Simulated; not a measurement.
# Ca3PbO: convergence with k mesh

Input of the first run (k mesh 2 × 2 × 2); the others differ in this setting and in those tied to it:

File input.yaml:

```yaml
crystal:
  lattice:
    - [4.847, 0.0, 0.0]
    - [0.0, 4.847, 0.0]
    - [0.0, 0.0, 4.847]
  atoms:
    - { symbol: Pb, position: [0.00236, -0.008277, -0.005413] }
    - { symbol: Ca, position: [0.508739, 0.498449, -0.004727] }
    - { symbol: Ca, position: [0.494358, -0.002449, 0.493457] }
    - { symbol: Ca, position: [0.002708, 0.503728, 0.507036] }
    - { symbol: O, position: [0.490607, 0.496696, 0.499118] }
hamiltonian:
  xc: pbesol
  pseudopotentials: { kind: paw }
kpoints:
  mp_grid: { grid: [2, 2, 2] }
scf:
  occupations: { method: gaussian, width: 0.1 }
output:
  forces: true
  stress: true
  eigenvalues: true
```

Potentials or basis: built-in PAW.

The run is started by

```console
$ dft run input.yaml --threads 2 --pin off --max-ram 5632MiB --backend cpu --events-out ev --progress --plain --runs-dir out
```

The cell isn't the ideal one: atoms moved at random, drawn with an rms of 0.05 Å.

Hardware: 2 threads of Arm Neoverse V1 (shared host).

Q: The values tried are 2 × 2 × 2, 3 × 3 × 3, 4 × 4 × 4, 5 × 5 × 5, 6 × 6 × 6, 8 × 8 × 8, 9 × 9 × 9, loosest first. From which on does the energy stay within 1 meV/atom of the tightest run that finished?

A: From 8 × 8 × 8 on.

| k mesh | energy less the tightest run, at zero smearing (meV/atom) | pressure (GPa) | largest force (eV/Å) | SCF cycles | CPU time (s) | peak memory (GiB) |
| --- | --- | --- | --- | --- | --- | --- |
| 2 × 2 × 2 | 193.14 | -1.56 | 0.288 | 7 | 2.5 | 0.35 |
| 3 × 3 × 3 | 32.57 | -1.70 | 0.207 | 7 | 6 | 0.34 |
| 4 × 4 × 4 | 11.41 | -1.60 | 0.224 | 7 | 13 | 0.38 |
| 5 × 5 × 5 | 4.54 | -1.54 | 0.235 | 8 | 27 | 0.43 |
| 6 × 6 × 6 | 2.09 | -1.52 | 0.239 | 8 | 42 | 0.53 |
| 8 × 8 × 8 | 0.33 | -1.50 | 0.243 | 7 | 92 | 0.83 |
| 9 × 9 × 9 | 0.00 | -1.50 | 0.244 | 7 | 130 | 1 |

Against the tightest run, the pressure stays within 0.1 GPa from 4 × 4 × 4 on; the largest force stays within 0.005 eV/Å from 6 × 6 × 6 on. Meshes of other sizes hit other points, so gaps and Fermi surfaces needn't settle smoothly. The tightest run that finished is the yardstick and may itself not be fully converged.

Caveat, for the tightest run too: the PAW data sets come from PBE, with cores solved anew for the run's functional, which leaves a small shift of forces and pressure. Spin-orbit coupling is left out, which matters for the levels of Pb.
